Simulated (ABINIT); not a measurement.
Crystal: Sn2Ir.

```
CELL_PARAMETERS angstrom
0.00000 3.16900 3.16900
3.16900 0.00000 3.16900
3.16900 3.16900 0.00000
ATOMIC_POSITIONS crystal
Ir 0.00000 0.00000 0.00000
Sn 0.75000 0.75000 0.75000
Sn 0.25000 0.25000 0.25000
```

Base run:

| Item | Value |
| --- | --- |
| Program | ABINIT 10.8.3 (patched build) |
| Functional | r2SCAN |
| Potentials or basis | JTH PAW PBE v2.0 |
| Cutoff | 707 eV |
| k mesh | 7 × 7 × 7 |
| Occupations | fermi-dirac, width 0.05 eV |
| Spin | no spin polarisation |

Its results: band gap on the k mesh none (metal or under the smearing width); pressure 1.4 GPa.

Problem. After a change of settings the same cell gave: band gap on the k mesh none (metal or under the smearing width); pressure -2.7 GPa. Which change was it?
A. functional from r2SCAN to PBEsol
B. functional from r2SCAN to BLYP
C. functional from r2SCAN to AM05
D. functional from r2SCAN to LDA

Solution. D.

Caveats: the PAW data sets were made with another functional, which shifts forces and pressure a little; spin-orbit coupling is left out, which moves the levels of the heavy elements.

Time and hardware: 6 timed runs behind this (inputs of 3 atoms) took 4.2 to 12 min of wall time each (median 4.4 min), on one thread of Arm Neoverse V2. Among them: BLYP band structure, 4.2 min; LDA band structure, 4.3 min; PBEsol band structure, 4.5 min; SCAN band structure, 12 min. This isn't a like-for-like benchmark. The hosts were shared with other jobs.
